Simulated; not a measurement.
## BaCO$_{3}$: axial (c/a) deformation path

Level of theory: DFT PBE, scalar-relativistic, plane waves, PAW. Cutoff 420 eV, Γ-centred 6×6×6 k-points, Gaussian smearing of 0.05 eV. Spin–orbit coupling is left out, which matters for the heavy elements here. No spin polarisation. Energies are free energies at this smearing, counted from the undisturbed cell; pressure is positive in compression.

Zero of the scan (as given, not relaxed at this level; it stands at 2.2 GPa, and it needn't be the usual structure):

```
CELL_PARAMETERS angstrom
2.68794 1.55188 2.99993
-2.68794 1.55188 2.99993
0.00000 -3.10377 2.99993
ATOMIC_POSITIONS crystal
Ba 0.02738 0.02738 0.02738
C 0.46735 0.46735 0.46735
O 0.18722 0.60302 0.60302
O 0.60302 0.18722 0.60302
O 0.60302 0.60302 0.18722
```

At fixed volume and fractional coordinates, lengths along (0.000, 0.000, 1.000) are scaled against those across it; ρ is that ratio over its starting value.

```csv
ρ,ΔE (meV/atom),pressure (GPa),gap on the mesh (eV)
0.800,183.5,-12.3,4.32
0.850,98.0,-9.1,4.54
0.920,24.1,-4.1,4.70
0.960,4.4,-1.0,4.72
1.000,0.0,2.2,4.70
1.050,14.9,6.5,4.63
1.100,51.3,10.9,4.52
1.200,182.5,20.1,4.22
1.300,383.8,29.8,3.79
```

Time and hardware: 9 of the runs behind this (PBE single point; inputs of 5 atoms) took 4.4 to 4.9 s of wall time each (median 4.6 s), on one thread (processor not recorded). The program was a development build.
